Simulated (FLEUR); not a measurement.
A run of FLEUR MaX-R8.1 (later development tree) is set up as follows.

inp.xml

```xml
<?xml version="1.0" encoding="UTF-8" standalone="no"?>
<fleurInput fleurInputVersion="0.39">
   <comment>
      NbW                                                                                                 
   </comment>
   <calculationSetup>
      <cutoffs Kmax="4.38" Gmax="13.6" GmaxXC="13.6" numbands="0"/>
      <scfLoop itmax="60" minDistance="0.00001" maxIterBroyd="15" imix="Anderson" alpha="0.05" precondParam="0.0" spinf="2.0" sdNocoIR="T"/>
      <coreElectrons ctail="T" frcor="F" kcrel="0" coretail_lmax="0"/>
      <xcFunctional name="PBEs" relativisticCorrections="F"/>
      <magnetism jspins="1"/>
      <soc l_soc="F" theta="0.0" phi="0.0" spav="F"/>
      <expertModes spex="0" secvar="F"/>
      <geometryOptimization l_f="F" forcealpha="1.0" forcemix="BFGS" epsdisp="0.00001" epsforce="0.00001"/>
      <ldaU l_linMix="F" mixParam="0.05" spinf="1.0"/>
   </calculationSetup>
   <cell>
      <bzIntegration valenceElectrons="41.0" mode="hist" fermiSmearingEnergy="0.00183747">
         <kPointListSelection listName="default-1"/>
         <!-- k-points included here -->
         <xi:include xmlns:xi="http://www.w3.org/2001/XInclude" href="kpts.xml"> </xi:include>
      </bzIntegration>
      <!-- symmetry operations included here -->
      <xi:include xmlns:xi="http://www.w3.org/2001/XInclude" href="sym.xml"> </xi:include>
      <bulkLattice scale="1.0">
         <bravaisMatrix>
            <row-1>    2.8953237645374577    -4.0699683631414283     0.0000000000000000</row-1>
            <row-2>    2.8953237645374577     4.0699683631414283     0.0000000000000000</row-2>
            <row-3>    0.0000000000000000     0.0000000000000000     8.2316619916556988</row-3>
         </bravaisMatrix>
      </bulkLattice>
   </cell>
   <atomSpecies>
      <species name="Tungsten (W)" element="W" atomicNumber="74">
         <mtSphere radius="2.24" gridPoints="763" logIncrement="0.017"/>
         <atomicCutoffs lmax="9" lnonsphr="9"/>
         <electronConfig flipSpins="F">
            <coreConfig>(1s1/2) (2s1/2) (2p1/2) (2p3/2) (3s1/2) (3p1/2) (3p3/2) (4s1/2) (3d3/2) (3d5/2) (4p1/2) (4p3/2) (4d3/2) (4d5/2)</coreConfig>
            <valenceConfig>(5s1/2) (5p1/2) (5p3/2) (6s1/2) (4f5/2) (4f7/2) (5d3/2) (5d5/2)</valenceConfig>
            <stateOccupation state="(5d3/2)" spinUp="0.800000" spinDown="0.800000"/>
            <stateOccupation state="(5d5/2)" spinUp="1.200000" spinDown="1.200000"/>
         </electronConfig>
         <energyParameters s="6" p="6" d="5" f="4"/>
         <lo type="SCLO" l="0" n="5" eDeriv="0"/>
         <lo type="SCLO" l="1" n="5" eDeriv="0"/>
         <lo type="SCLO" l="2" n="5" eDeriv="2"/>
         <lo type="SCLO" l="3" n="4" eDeriv="2"/>
      </species>
      <species name="Niobium (Nb)" element="Nb" atomicNumber="41">
         <mtSphere radius="2.24" gridPoints="763" logIncrement="0.017"/>
         <atomicCutoffs lmax="9" lnonsphr="9"/>
         <electronConfig flipSpins="F">
            <coreConfig>(1s1/2) (2s1/2) (2p1/2) (2p3/2) (3s1/2) (3p1/2) (3p3/2) (3d3/2) (3d5/2)</coreConfig>
            <valenceConfig>(4s1/2) (4p1/2) (4p3/2) (5s1/2) (4d3/2) (4d5/2)</valenceConfig>
            <stateOccupation state="(5s1/2)" spinUp="0.500000" spinDown="0.500000"/>
            <stateOccupation state="(4d3/2)" spinUp="0.800000" spinDown="0.800000"/>
            <stateOccupation state="(4d5/2)" spinUp="1.200000" spinDown="1.200000"/>
         </electronConfig>
         <energyParameters s="5" p="5" d="4" f="4"/>
         <lo type="SCLO" l="0" n="4" eDeriv="0"/>
         <lo type="SCLO" l="1" n="4" eDeriv="0"/>
         <lo type="SCLO" l="1" n="4" eDeriv="1"/>
         <lo type="SCLO" l="2" n="4" eDeriv="2"/>
         <lo type="SCLO" l="3" n="4" eDeriv="2"/>
      </species>
   </atomSpecies>
   <atomGroups>
      <atomGroup species="Tungsten (W)">
         <relPos label="                   1">1.000/2.000 1.000/2.000 1.000/2.000</relPos>
         <force calculate="T" relaxXYZ="TTT"/>
      </atomGroup>
      <atomGroup species="Niobium (Nb)">
         <relPos label="                   2">.0000000000 .0000000000 .0000000000</relPos>
         <force calculate="T" relaxXYZ="TTT"/>
      </atomGroup>
   </atomGroups>
   <output dos="F" band="F" slice="F">
      <checks vchk="F" cdinf="F"/>
      <bandDOS minEnergy="-.5*Htr" maxEnergy="0.5*Htr" sigma="0.015" storeEVData="T"/>
      <vacuumDOS vacdos="F" integ="F" star="F" nstars="0" locx1="0.0" locy1="0.0" locx2="0.0" locy2="0.0" nstm="0" tworkf="0.0"/>
      <unfoldingBand unfoldBand="F" supercellX="1" supercellY="1" supercellZ="1"/>
      <plotting iplot="0" polar="F">
         <plot TwoD="T" vec1="  1.0  0.0  0.0" vec2="  0.0  1.0  0.0" vec3="  0.0  0.0  1.0" zero="  0.0  0.0  0.0" file="plot"/>
      </plotting>
      <chargeDensitySlicing numkpt="0" minEigenval="0.0" maxEigenval="0.0" nnne="0" pallst="F"/>
      <specialOutput eonly="F"/>
      <moessbauerParams electricFieldGradient="T" isomerShift="T" coreHyperfine="T" valenceHyperfine="T"/>
      <magneticCircularDichroism mcd="F" energyLo="-10.0" energyUp="0.0"/>
   </output>
  <!-- We include the file relax.xml here to enable relaxations (see documentation) -->
  <xi:include xmlns:xi="http://www.w3.org/2001/XInclude" href="relax.xml"> <xi:fallback/> </xi:include>
</fleurInput>
```

The input crystal.txt:

```
NbW
&input cartesian=F /
1.5321393544  -2.1537345069  0.0000000000
1.5321393544  2.1537345069  0.0000000000
0.0000000000  0.0000000000  4.3560079339
1.8897261246
1.0 1.0 1.0

2
74 0.5000000000  0.5000000000  0.5000000000
41 0.0000000000  0.0000000000  0.0000000000

&kpt div1=10 div2=10 div3=6 gamma=T /
```

Potentials or basis: all-electron, FLAPW.

Run with:

```console
$ inpgen -f crystal.txt -profile fastHighL
$ # inp.xml edited to the form shown
$ fleur_MPI
```

(1) Estimate the band gap on the k mesh.

Results:

(1) none (metal or under the smearing width).

Run time: the PBEsol single point behind this (2 atoms in its input) took 2 min (wall time) on one thread of Intel Xeon Platinum 8259CL (Skylake/Cascade Lake). The command was `inpgen -f crystal.txt -profile fastHighL; fleur_MPI`. The host was shared, so the time is rough.
